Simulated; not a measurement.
A relaxation of cell and atoms of TaNO (C2/m) from a database structure with a plane-wave code, at the level PBEsol. It starts from the PBE relaxation's end cell.

```yaml
crystal:
  lattice:
    - [6.5807404526, -1.9429316337, 0.0024170678]
    - [6.5807404526, 1.9429316337, 0.0024170678]
    - [-2.0515383433, 0.0, 6.4348894819]
  atoms:
    - { symbol: Ta, position: [0.602407607, 0.602407607, 0.207878149] }
    - { symbol: Ta, position: [0.397592393, 0.397592393, 0.792121851] }
    - { symbol: Ta, position: [0.311544402, 0.311544402, 0.1937859796] }
    - { symbol: Ta, position: [0.688455598, 0.688455598, 0.8062140204] }
    - { symbol: "N", position: [0.7585957173, 0.7585957173, 0.1478482249] }
    - { symbol: "N", position: [0.2414042827, 0.2414042827, 0.8521517751] }
    - { symbol: "N", position: [0.44592453, 0.44592453, 0.1376038674] }
    - { symbol: "N", position: [0.55407547, 0.55407547, 0.8623961326] }
    - { symbol: O, position: [0.6403770162, 0.6403770162, 0.5070828374] }
    - { symbol: O, position: [0.3596229838, 0.3596229838, 0.4929171626] }
    - { symbol: O, position: [0.8661165894, 0.8661165894, 0.7896439275] }
    - { symbol: O, position: [0.1338834106, 0.1338834106, 0.2103560725] }
kpoints:
  mp_grid: { grid: [6, 6, 4] }
hamiltonian:
  xc: pbesol
scf:
  occupations: { method: fermi_dirac, width: 0.02 }
relax:
  f_tol: 0.005
  cell: {}
```

The trajectory has 13 recorded frames, each with fractional positions and then forces in eV/Å along x, y and z. Some frames, the last among them, repeat a geometry solved again on a basis re-selected at its cell; pressure is positive in compression.

Step 1: energy 0.0 meV/atom from step 1, largest force component 0.091 eV/Å, pressure -5.53 GPa; a = 6.862 Å, b = 6.862 Å, c = 6.754 Å, α = 106.92°, β = 106.92°, γ = 32.90°
```
Ta 0.6024 0.6024 0.2079     0.091   0.000   0.001
Ta 0.3976 0.3976 0.7921    -0.091   0.000  -0.001
Ta 0.3115 0.3115 0.1938    -0.064   0.000  -0.053
Ta 0.6885 0.6885 0.8062     0.064   0.000   0.053
N  0.7586 0.7586 0.1478    -0.053   0.000  -0.085
N  0.2414 0.2414 0.8522     0.053   0.000   0.085
N  0.4459 0.4459 0.1376    -0.011   0.000  -0.067
N  0.5541 0.5541 0.8624     0.011   0.000   0.067
O  0.6404 0.6404 0.5071     0.043   0.000   0.000
O  0.3596 0.3596 0.4929    -0.043   0.000   0.000
O  0.8661 0.8661 0.7896    -0.038   0.000   0.022
O  0.1339 0.1339 0.2104     0.038   0.000  -0.022
```

Step 2: energy -6.8 meV/atom from step 1, largest force component 0.138 eV/Å, pressure +1.66 GPa; a = 6.789 Å, b = 6.789 Å, c = 6.678 Å, α = 106.89°, β = 106.89°, γ = 32.97°
```
Ta 0.6031 0.6031 0.2066    -0.061   0.000   0.025
Ta 0.3969 0.3969 0.7934     0.061   0.000  -0.025
Ta 0.3110 0.3110 0.1930    -0.076   0.000   0.138
Ta 0.6890 0.6890 0.8070     0.076   0.000  -0.138
N  0.7590 0.7590 0.1477     0.011   0.000  -0.025
N  0.2410 0.2410 0.8523    -0.011   0.000   0.025
N  0.4462 0.4462 0.1379    -0.042   0.000  -0.011
N  0.5538 0.5538 0.8621     0.042   0.000   0.011
O  0.6413 0.6413 0.5068     0.007   0.000  -0.005
O  0.3587 0.3587 0.4932    -0.007   0.000   0.005
O  0.8654 0.8654 0.7912    -0.041   0.000  -0.020
O  0.1346 0.1346 0.2088     0.041   0.000   0.020
```

Step 3: energy -7.0 meV/atom from step 1, largest force component 0.099 eV/Å, pressure +0.05 GPa; a = 6.803 Å, b = 6.803 Å, c = 6.703 Å, α = 107.05°, β = 107.05°, γ = 32.96°
```
Ta 0.6026 0.6026 0.2065     0.006   0.000  -0.044
Ta 0.3974 0.3974 0.7935    -0.006   0.000   0.044
Ta 0.3108 0.3108 0.1940    -0.058   0.000   0.009
Ta 0.6892 0.6892 0.8060     0.058   0.000  -0.009
N  0.7585 0.7585 0.1472     0.037   0.000   0.038
N  0.2415 0.2415 0.8528    -0.037   0.000  -0.038
N  0.4456 0.4456 0.1379     0.099   0.000  -0.018
N  0.5544 0.5544 0.8621    -0.099   0.000   0.018
O  0.6413 0.6413 0.5063     0.002   0.000   0.024
O  0.3587 0.3587 0.4937    -0.002   0.000  -0.024
O  0.8657 0.8657 0.7908    -0.042   0.000   0.000
O  0.1343 0.1343 0.2092     0.042   0.000   0.000
```

Step 4: energy -7.0 meV/atom from step 1, largest force component 0.059 eV/Å, pressure -0.10 GPa; a = 6.805 Å, b = 6.805 Å, c = 6.697 Å, α = 106.90°, β = 106.90°, γ = 32.96°
```
Ta 0.6028 0.6028 0.2065    -0.012   0.000  -0.032
Ta 0.3972 0.3972 0.7935     0.012   0.000   0.032
Ta 0.3109 0.3109 0.1940    -0.059   0.000   0.021
Ta 0.6891 0.6891 0.8060     0.059   0.000  -0.021
N  0.7587 0.7587 0.1473     0.004   0.000   0.005
N  0.2413 0.2413 0.8527    -0.004   0.000  -0.005
N  0.4459 0.4459 0.1379     0.019   0.000  -0.015
N  0.5541 0.5541 0.8621    -0.019   0.000   0.015
O  0.6413 0.6413 0.5063     0.001   0.000   0.020
O  0.3587 0.3587 0.4937    -0.001   0.000  -0.020
O  0.8654 0.8654 0.7908    -0.023   0.000  -0.005
O  0.1346 0.1346 0.2092     0.023   0.000   0.005
```

Step 5: energy -7.1 meV/atom from step 1, largest force component 0.032 eV/Å, pressure -0.01 GPa; a = 6.801 Å, b = 6.801 Å, c = 6.693 Å, α = 106.85°, β = 106.85°, γ = 32.99°
```
Ta 0.6025 0.6025 0.2057    -0.013   0.000  -0.011
Ta 0.3975 0.3975 0.7943     0.013   0.000   0.011
Ta 0.3103 0.3103 0.1945     0.012   0.000   0.032
Ta 0.6897 0.6897 0.8055    -0.012   0.000  -0.032
N  0.7588 0.7588 0.1474    -0.006   0.000   0.005
N  0.2412 0.2412 0.8526     0.006   0.000  -0.005
N  0.4456 0.4456 0.1377     0.013   0.000  -0.010
N  0.5544 0.5544 0.8623    -0.013   0.000   0.010
O  0.6408 0.6408 0.5060     0.015   0.000   0.030
O  0.3592 0.3592 0.4940    -0.015   0.000  -0.030
O  0.8650 0.8650 0.7902    -0.008   0.000   0.009
O  0.1350 0.1350 0.2098     0.008   0.000  -0.009
```

Step 6: energy -7.2 meV/atom from step 1, largest force component 0.029 eV/Å, pressure +0.03 GPa; a = 6.803 Å, b = 6.803 Å, c = 6.695 Å, α = 106.92°, β = 106.92°, γ = 32.96°
```
Ta 0.6025 0.6025 0.2054     0.023   0.000   0.013
Ta 0.3975 0.3975 0.7946    -0.023   0.000  -0.013
Ta 0.3106 0.3106 0.1948    -0.029   0.000  -0.015
Ta 0.6894 0.6894 0.8052     0.029   0.000   0.015
N  0.7589 0.7589 0.1474     0.000   0.000  -0.001
N  0.2411 0.2411 0.8526     0.000   0.000   0.001
N  0.4458 0.4458 0.1377     0.008   0.000  -0.002
N  0.5542 0.5542 0.8623    -0.008   0.000   0.002
O  0.6411 0.6411 0.5060    -0.004   0.000  -0.020
O  0.3589 0.3589 0.4940     0.004   0.000   0.020
O  0.8648 0.8648 0.7906     0.012   0.000   0.002
O  0.1352 0.1352 0.2094    -0.012   0.000  -0.002
```

Step 7: energy -7.2 meV/atom from step 1, largest force component 0.024 eV/Å, pressure -0.01 GPa; a = 6.803 Å, b = 6.803 Å, c = 6.694 Å, α = 106.90°, β = 106.90°, γ = 32.97°
```
Ta 0.6025 0.6025 0.2054    -0.009   0.000  -0.001
Ta 0.3975 0.3975 0.7946     0.009   0.000   0.001
Ta 0.3105 0.3105 0.1948     0.012   0.000   0.001
Ta 0.6895 0.6895 0.8052    -0.012   0.000  -0.001
N  0.7588 0.7588 0.1475     0.015   0.000  -0.009
N  0.2412 0.2412 0.8525    -0.015   0.000   0.009
N  0.4457 0.4457 0.1377    -0.024   0.000   0.009
N  0.5543 0.5543 0.8623     0.024   0.000  -0.009
O  0.6412 0.6412 0.5059    -0.003   0.000   0.020
O  0.3588 0.3588 0.4941     0.003   0.000  -0.020
O  0.8650 0.8650 0.7908    -0.006   0.000   0.001
O  0.1350 0.1350 0.2092     0.006   0.000  -0.001
```

Step 8: energy -7.2 meV/atom from step 1, largest force component 0.005 eV/Å, pressure 0.00 GPa; a = 6.803 Å, b = 6.803 Å, c = 6.694 Å, α = 106.90°, β = 106.90°, γ = 32.97°
```
Ta 0.6025 0.6025 0.2055    -0.005   0.000  -0.001
Ta 0.3975 0.3975 0.7945     0.005   0.000   0.001
Ta 0.3105 0.3105 0.1947     0.001   0.000  -0.002
Ta 0.6895 0.6895 0.8053    -0.001   0.000   0.002
N  0.7588 0.7588 0.1474     0.001   0.000   0.000
N  0.2412 0.2412 0.8526    -0.001   0.000   0.000
N  0.4457 0.4457 0.1377     0.005   0.000   0.000
N  0.5543 0.5543 0.8623    -0.005   0.000   0.000
O  0.6411 0.6411 0.5060     0.002   0.000  -0.005
O  0.3589 0.3589 0.4940    -0.002   0.000   0.005
O  0.8650 0.8650 0.7907     0.000   0.000  -0.002
O  0.1350 0.1350 0.2093     0.000   0.000   0.002
```

Step 9: energy -7.2 meV/atom from step 1, largest force component 0.001 eV/Å, pressure 0.00 GPa; a = 6.803 Å, b = 6.803 Å, c = 6.694 Å, α = 106.90°, β = 106.90°, γ = 32.97°
```
Ta 0.6025 0.6025 0.2055     0.000   0.000   0.001
Ta 0.3975 0.3975 0.7945     0.000   0.000  -0.001
Ta 0.3105 0.3105 0.1947    -0.001   0.000   0.000
Ta 0.6895 0.6895 0.8053     0.001   0.000   0.000
N  0.7588 0.7588 0.1474     0.000   0.000   0.000
N  0.2412 0.2412 0.8526     0.000   0.000   0.000
N  0.4457 0.4457 0.1377     0.001   0.000   0.000
N  0.5543 0.5543 0.8623    -0.001   0.000   0.000
O  0.6412 0.6412 0.5060     0.000   0.000   0.000
O  0.3588 0.3588 0.4940     0.000   0.000   0.000
O  0.8650 0.8650 0.7907     0.000   0.000   0.000
O  0.1350 0.1350 0.2093     0.000   0.000   0.000
```

Step 10: energy -6.2 meV/atom from step 1, largest force component 0.001 eV/Å, pressure -0.13 GPa; a = 6.803 Å, b = 6.803 Å, c = 6.694 Å, α = 106.90°, β = 106.90°, γ = 32.97°
```
Ta 0.6025 0.6025 0.2055     0.000   0.000   0.001
Ta 0.3975 0.3975 0.7945     0.000   0.000  -0.001
Ta 0.3105 0.3105 0.1947     0.000   0.000   0.001
Ta 0.6895 0.6895 0.8053     0.000   0.000  -0.001
N  0.7588 0.7588 0.1474     0.000   0.000   0.000
N  0.2412 0.2412 0.8526     0.000   0.000   0.000
N  0.4457 0.4457 0.1377     0.001   0.000   0.000
N  0.5543 0.5543 0.8623    -0.001   0.000   0.000
O  0.6412 0.6412 0.5060     0.000   0.000   0.000
O  0.3588 0.3588 0.4940     0.000   0.000   0.000
O  0.8650 0.8650 0.7907     0.000   0.000   0.000
O  0.1350 0.1350 0.2093     0.000   0.000   0.000
```

Step 11: energy -6.2 meV/atom from step 1, largest force component 0.007 eV/Å, pressure +0.07 GPa; a = 6.801 Å, b = 6.801 Å, c = 6.692 Å, α = 106.90°, β = 106.90°, γ = 32.97°
```
Ta 0.6025 0.6025 0.2055     0.000   0.000  -0.007
Ta 0.3975 0.3975 0.7945     0.000   0.000   0.007
Ta 0.3105 0.3105 0.1947     0.000   0.000  -0.007
Ta 0.6895 0.6895 0.8053     0.000   0.000   0.007
N  0.7589 0.7589 0.1474     0.000   0.000   0.002
N  0.2411 0.2411 0.8526     0.000   0.000  -0.002
N  0.4457 0.4457 0.1377     0.001   0.000   0.000
N  0.5543 0.5543 0.8623    -0.001   0.000   0.000
O  0.6411 0.6411 0.5060     0.000   0.000   0.000
O  0.3589 0.3589 0.4940     0.000   0.000   0.000
O  0.8649 0.8649 0.7907     0.000   0.000   0.000
O  0.1351 0.1351 0.2093     0.000   0.000   0.000
```

Step 12: energy -6.2 meV/atom from step 1, largest force component 0.001 eV/Å, pressure 0.00 GPa; a = 6.801 Å, b = 6.801 Å, c = 6.693 Å, α = 106.90°, β = 106.90°, γ = 32.97°
```
Ta 0.6025 0.6025 0.2054     0.000   0.000   0.001
Ta 0.3975 0.3975 0.7946     0.000   0.000  -0.001
Ta 0.3105 0.3105 0.1947    -0.001   0.000   0.000
Ta 0.6895 0.6895 0.8053     0.001   0.000   0.000
N  0.7589 0.7589 0.1474     0.000   0.000   0.000
N  0.2411 0.2411 0.8526     0.000   0.000   0.000
N  0.4457 0.4457 0.1377     0.000   0.000   0.001
N  0.5543 0.5543 0.8623     0.000   0.000  -0.001
O  0.6412 0.6412 0.5060     0.000   0.000   0.000
O  0.3588 0.3588 0.4940     0.000   0.000   0.000
O  0.8650 0.8650 0.7907    -0.001   0.000   0.000
O  0.1350 0.1350 0.2093     0.001   0.000   0.000
```

Step 13: energy -6.2 meV/atom from step 1, largest force component 0.001 eV/Å, pressure 0.00 GPa; a = 6.801 Å, b = 6.801 Å, c = 6.693 Å, α = 106.90°, β = 106.90°, γ = 32.97°
```
Ta 0.6025 0.6025 0.2054     0.000   0.000   0.001
Ta 0.3975 0.3975 0.7946     0.000   0.000  -0.001
Ta 0.3105 0.3105 0.1947    -0.001   0.000   0.000
Ta 0.6895 0.6895 0.8053     0.001   0.000   0.000
N  0.7589 0.7589 0.1474     0.000   0.000   0.000
N  0.2411 0.2411 0.8526     0.000   0.000   0.000
N  0.4457 0.4457 0.1377     0.000   0.000   0.001
N  0.5543 0.5543 0.8623     0.000   0.000  -0.001
O  0.6412 0.6412 0.5060     0.000   0.000   0.000
O  0.3588 0.3588 0.4940     0.000   0.000   0.000
O  0.8650 0.8650 0.7907    -0.001   0.000   0.000
O  0.1350 0.1350 0.2093     0.001   0.000   0.000
```

In 11 steps the volume changed by -2.4 %; between the first SCF and the last, each on a basis chosen for its cell, the energy fell by 6.2 meV an atom. Final cell: it is monoclinic, C2/m (No. 12); a = 13.043 Å, b = 3.860 Å, c = 6.693 Å, β = 107.6° in the conventional setting, 13.38 Å³ an atom. Ta is surrounded by 3 O at 1.92–1.97 Å and 3 N at 1.96–2.19 Å; Ta is surrounded by 2 O at 1.91–2.32 Å and 4 N at 1.91–2.19 Å; N is surrounded by 4 Ta at 2.04–2.19 Å; N is surrounded by 3 Ta at 1.91–2.19 Å; O is surrounded by 2 Ta at 1.91–1.92 Å; O is surrounded by 3 Ta at 1.97–2.32 Å.

It took 22 s on 1 × NVIDIA H100 80GB HBM3 with 2 threads of AMD EPYC 7R13 Processor (Zen 3), with other jobs on the host, load about 1.3 per core; peak host memory 1.2 GiB.

Spin-unpolarised throughout; all numbers are computed.
